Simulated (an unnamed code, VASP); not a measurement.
One calculation of AlGaN2, two programs

File INCAR:

```
SYSTEM = AlGaN2
PREC = Accurate ; ENCUT = 520
EDIFF = 1E-6 ; ISMEAR = 0
SIGMA = 0.02 ; LREAL = .False.
LASPH = .True. ; NELM = 100
ALGO = Fast ; ISIF = 2
LWAVE = .False. ; LCHARG = .True.
GGA = PE ; LELF = .True.
LVHAR = .True. ; NBANDS = 21
```

KPOINTS

```
Automatic mesh
0
Gamma
  10 10 6
  0 0 0
```

File POSCAR:

```
AlGaN2
1.0
    3.2281306131      0.0000000000      0.0000000000
    0.0000000000      3.2281306131      0.0000000000
    0.0000000000      0.0000000000      4.6130897271
Al Ga N
1 1 2
Direct
    0.5000000000      0.5000000000      0.5000000000
    0.0000000000      0.0000000000      0.0000000000
    0.5000000000      0.0000000000      0.7574456242
    0.0000000000      0.5000000000      0.2425543758
```

Input for the unnamed code:

```yaml
crystal:
  lattice:
    - [3.2281306131, 0.0, 0.0]
    - [0.0, 3.2281306131, 0.0]
    - [0.0, 0.0, 4.6130897271]
  atoms:
    - { symbol: Al, position: [0.5, 0.5, 0.5] }
    - { symbol: Ga, position: [0.0, 0.0, 0.0] }
    - { symbol: "N", position: [0.5, 0.0, 0.7574456242] }
    - { symbol: "N", position: [0.0, 0.5, 0.2425543758] }
basis:
  ecutwfc: 420
kpoints:
  mp_grid: { grid: [10, 10, 6] }
hamiltonian:
  xc: pbe
scf:
  occupations: { method: gaussian, width: 0.02 }
output:
  forces: true
  stress: true
  eigenvalues: true
```

Alike in both runs: task single point; functional PBE; k mesh 10 × 10 × 6; occupations gaussian, width 0.02 eV; no spin polarisation.

|  | VASP | unnamed code |
| --- | --- | --- |
| version | VASP 6.6.1 | unnamed code |
| potentials or method | VASP PAW PBE potentials, release 64 (Al, Ga_d, N) | scalar-relativistic, plane waves, PAW |
| plane-wave cutoff (eV) | 520 | 420 |
| valence electrons in the cell | 26 | 26 |

```csv
,VASP,unnamed code,unnamed code less VASP
gap on the k mesh at the Fermi level (eV),2.13,2.12,-0.005
least direct gap on the mesh (eV),2.13,2.12,-0.005
pressure (GPa),-10.4,-10.3,+0.08
largest component of the traceless stress (GPa),1.42,1.41,-0.013
rms of the force components (eV/Å),0.722,0.714,-0.0084
```

Atom by atom the forces differ by 0.008 eV/Å (rms over components). The functional is the same, so the differences come from potentials, cutoffs and numerics.

Caveats: forces of over 1 eV/Å show positions far from the minimum, so gaps and moduli don't describe the material at rest.

Time and hardware:

- unnamed code: 6.6 s of wall time on 1 thread (processor not recorded), started by `dft run input.yaml --threads 1 --pin off --max-ram 1331MiB --backend cpu --events-out ev --progress --plain --runs-dir out`.

Each run was timed once on a host shared with other jobs, which can slow it. A run may also have computed things that aren't shown. The unnamed code was a development build. These times show the scale of the cost.
